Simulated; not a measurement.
Pt: from pressures at one cell to lattice constants

```
CELL_PARAMETERS angstrom
0.00000 1.97158 1.97158
1.97158 0.00000 1.97158
1.97158 1.97158 0.00000
ATOMIC_POSITIONS crystal
Pt 0.00000 0.00000 0.00000
```

The conventional cell has a = 3.943 Å, b = 3.943 Å, c = 3.943 Å, α = 90.00°, β = 90.00°, γ = 90.00°. Pt (atom 1) has 12 Pt at 2.79 Å as nearest neighbours.

Structure from Materials Project entry mp-126 (possibly hypothetical), not relaxed further.

No spin–orbit coupling, which matters for the heavy atoms here.

All-electron LAPW, scalar-relativistic.

Sampling and basis: a Γ-centred 16×16×16 k mesh, Fermi–Dirac smearing of 0.05 eV, basis error target 0.25 meV/atom, no spin polarisation.

With LDA, a Birch–Murnaghan fit over five volumes gives V0 = 14.76 Å³/atom, B0 = 307.6 GPa and B0′ = 5.38. At the listed cell (15.33 Å³/atom) the functionals give these pressures:

```
functional  P (GPa)
       LDA   -10.50
    PBEsol    -5.26
    r²SCAN    -0.59
       PBE     5.29
```

Task: Taking the stiffness at this cell, B = B0 + B0′P = 251.1 GPa, to hold for all functionals, estimate each one's zero-pressure volume for this shape.

Result: Murnaghan's form from the cell, V0 = V (1 − B0′P/B)^(−1/B0′), gives PBEsol 15.03, r²SCAN 15.29, PBE 15.67 Å³/atom, against 14.76 for LDA; in length, PBEsol +0.6 %, r²SCAN +1.2 %, PBE +2.0 % from LDA. Each functional's own stiffness differs, by 20 to 30 % at times, and the shifts of volume are uncertain by as much.

Task: A second PBEsol run at V/V(cell) = 1.04 gives -14.37 GPa. Use both PBEsol points to improve its estimate.

Result: The mean modulus over that step is −ΔP/Δln V = 232 GPa. A Murnaghan curve with the same B0′ through both points has B0 = 286 GPa and V0 = 15.03 Å³/atom, which confirms the first estimate of 15.03.

Task: A second PBE run at V/V(cell) = 0.96 gives 17.89 GPa. Use both PBE points to improve its estimate.

Result: The mean modulus over that step is −ΔP/Δln V = 309 GPa. A Murnaghan curve with the same B0′ through both points has B0 = 247 GPa and V0 = 15.64 Å³/atom, which replaces the first estimate of 15.67.

Timing: 10 timed runs behind this needed 22 to 37 s of wall time each (median 23 s), on one thread (processor not recorded). The program was a development build.
